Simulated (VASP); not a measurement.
# TaC (Fm-3m) in VASP: equation of state, part 2 of 2

VASP 6.6.1.

## Step 7: Equation of state, PBE, 11.64 Å³/atom (volume scaled by 1.06)

File INCAR:

```
PREC = Accurate ; ENCUT = 520
EDIFF = 1E-7 ; ISMEAR = -1
SIGMA = 0.05 ; LREAL = False
LASPH = True ; NELM = 100
ALGO = Normal ; ISIF = 2
LWAVE = False ; LCHARG = False
GGA = PE ; NBANDS = 14
```

File KPOINTS:

```
regular mesh
0
Gamma
  10 10 10
```

File POSCAR:

```
TaC
1.0
    0.0000000000      2.2665993042      2.2665993042
    2.2665993042      0.0000000000      2.2665993042
    2.2665993042      2.2665993042      0.0000000000
Ta C
1 1
Direct
    0.0000000000      0.0000000000      0.0000000000
    0.5000000000      0.5000000000      0.5000000000
```

Potentials or basis: VASP PAW PBE potentials, release 64 (Ta_pv, C).

The run is started by

```console
$ cat potpaw_PBE.64/Ta_pv/POTCAR potpaw_PBE.64/C/POTCAR > POTCAR
$ mpirun -np 1 vasp_std > vasp.out
```

OUTCAR:

```text
PREC = Accurate
   ENCUT = 520
   EDIFF = 1E-7
   ISMEAR = -1
   LREAL = False
   LASPH = True
   NELM = 100
   ISIF = 2
   GGA = PE

 ion  position               nearest neighbor table
   1  0.000  0.000  0.000-   2 2.27   2 2.27   2 2.27   2 2.27   2 2.27   2 2.27
   2  0.500  0.500  0.500-   1 2.27   1 2.27   1 2.27   1 2.27   1 2.27   1 2.27

  LATTYP: Found a face centered cubic cell.
 ALAT       =     4.5331986084

  Lattice vectors:

 A1 = (   0.0000000000,   2.2665993042,   2.2665993042)
 A2 = (   2.2665993042,   0.0000000000,   2.2665993042)
 A3 = (   2.2665993042,   2.2665993042,   0.0000000000)

Analysis of symmetry for initial positions (statically):
=====================================================================
 Subroutine PRICEL returns:
 Original cell was already a primitive cell.

 Routine SETGRP: Setting up the symmetry group for a
 face centered cubic supercell.

 Subroutine GETGRP returns: Found 48 space group operations
 (whereof 48 operations were pure point group operations)
 out of a pool of 48 trial point group operations.

[... 197 lines left out ...]
      5       6.6333      2.00000
      6       6.6333      2.00000
      7       6.6333      2.00000
      8       7.4253      1.99943
      9       7.4253      1.99943
     10       7.4253      1.99943
     11       8.4711      0.00001
     12       8.4711      0.00001
     13      13.8441      0.00000
     14      17.8684      0.00000
[... 649 lines left out ...]
      1     -27.7644      2.00000
      2     -27.5777      2.00000
      3     -27.4315      2.00000
      4      -3.6395      2.00000
      5       1.1778      2.00000
      6       3.2559      2.00000
      7       3.3127      2.00000
      8       8.3858      0.00003
      9      10.7012      0.00000
     10      11.0738      0.00000
     11      12.0493      0.00000
     12      15.8726      0.00000
     13      17.7971      0.00000
     14      19.9444      0.00000

 [... further k-points ...]

------------------------ aborting loop because EDIFF is reached ----------------------------------------

  FORCE on cell =-STRESS in cart. coord.  units (eV):
  Direction    XX          YY          ZZ          XY          YZ          ZX
  --------------------------------------------------------------------------------------
  -------------------------------------------------------------------------------------
  Total       -1.6020360     -1.6020360     -1.6020360     -0.0000000      0.0000000     -0.0000000
  in kB     -110.2119297   -110.2119297   -110.2119297     -0.0000000      0.0000000     -0.0000000
  external PRESSURE =    -110.2119297 kB  Pullay stress =       0.0000000 kB

 VOLUME and BASIS-vectors are now :
 -----------------------------------------------------------------------------
  energy-cutoff  :      520.00
  volume of cell :       23.29
      direct lattice vectors                 reciprocal lattice vectors
     0.000000000  2.266599304  2.266599304    -0.220594791  0.220594791  0.220594791
     2.266599304  0.000000000  2.266599304     0.220594791 -0.220594791  0.220594791
     2.266599304  2.266599304  0.000000000     0.220594791  0.220594791 -0.220594791

 POSITION                                       TOTAL-FORCE (eV/Angst)
 -----------------------------------------------------------------------------------
      0.00000      0.00000      0.00000         0.000000      0.000000      0.000000
      2.26660      2.26660      2.26660        -0.000000     -0.000000     -0.000000
 -----------------------------------------------------------------------------------
    total drift:                                0.000000     -0.000000     -0.000000

  FREE ENERGIE OF THE ION-ELECTRON SYSTEM (eV)
  ---------------------------------------------------
  free  energy   TOTEN  =       -22.1842186487 eV

  energy  without entropy=      -22.1814549097  energy(sigma->0) =      -22.18283678
```

OSZICAR:

```text
N       E                     dE             d eps       ncg     rms          rms(c)
DAV:   1     0.800229588533E+02    0.80023E+02   -0.77482E+03  1316   0.103E+03
DAV:   2    -0.229475551862E+02   -0.10297E+03   -0.98279E+02  1640   0.282E+02
DAV:   3    -0.256603784966E+02   -0.27128E+01   -0.26924E+01  1552   0.420E+01
DAV:   4    -0.256756196371E+02   -0.15241E-01   -0.15236E-01  1508   0.347E+00
DAV:   5    -0.256757066098E+02   -0.86973E-04   -0.86971E-04  1580   0.252E-01    0.223E+01
DAV:   6    -0.222535972532E+02    0.34221E+01   -0.79432E+00  1500   0.249E+01    0.784E+00
DAV:   7    -0.222145556622E+02    0.39042E-01   -0.44663E-01  1604   0.489E+00    0.550E+00
DAV:   8    -0.221914177736E+02    0.23138E-01   -0.12724E-01  1520   0.285E+00    0.150E+00
DAV:   9    -0.221842129861E+02    0.72048E-02   -0.15730E-02  1496   0.872E-01    0.144E-01
DAV:  10    -0.221842438531E+02   -0.30867E-04   -0.80980E-04  1724   0.304E-01    0.367E-02
DAV:  11    -0.221842196092E+02    0.24244E-04   -0.48455E-05  1490   0.657E-02    0.738E-03
DAV:  12    -0.221842191170E+02    0.49214E-06   -0.52024E-06  1678   0.189E-02    0.305E-03
DAV:  13    -0.221842187021E+02    0.41496E-06   -0.82591E-08  1108   0.253E-03    0.278E-03
DAV:  14    -0.221842186487E+02    0.53358E-07   -0.84644E-08   910   0.224E-03
   1 F= -.22184219E+02 E0= -.22182837E+02  d E =-.276374E-02
```

What came out:

```
Free energy            : -22.1842 eV
Pressure               : -11.0 GPa
Band gap on the k mesh : none (metal or under the smearing width)
```

## Step 8: Equation of state, PBE

Potentials or basis: VASP PAW PBE potentials, release 64 (Ta_pv, C).

No new run: the results of the series are fitted here.

What came out:

* Equilibrium volume: 11.23 Å³/atom
* Bulk modulus: 325 GPa
* Pressure derivative of the bulk modulus: 4.2

Energy against volume, from the lowest point:
| volume (Å³/atom) | energy (meV/atom) |
| --- | --- |
| 10.326 | 84.74 |
| 10.546 | 46.71 |
| 10.766 | 20.67 |
| 10.985 | 5.45 |
| 11.205 | 0.00 |
| 11.425 | 3.36 |
| 11.645 | 14.68 |

The run has no spin-orbit coupling, so splittings on Ta are missing. Zero-point motion and thermal expansion aren't in these numbers.
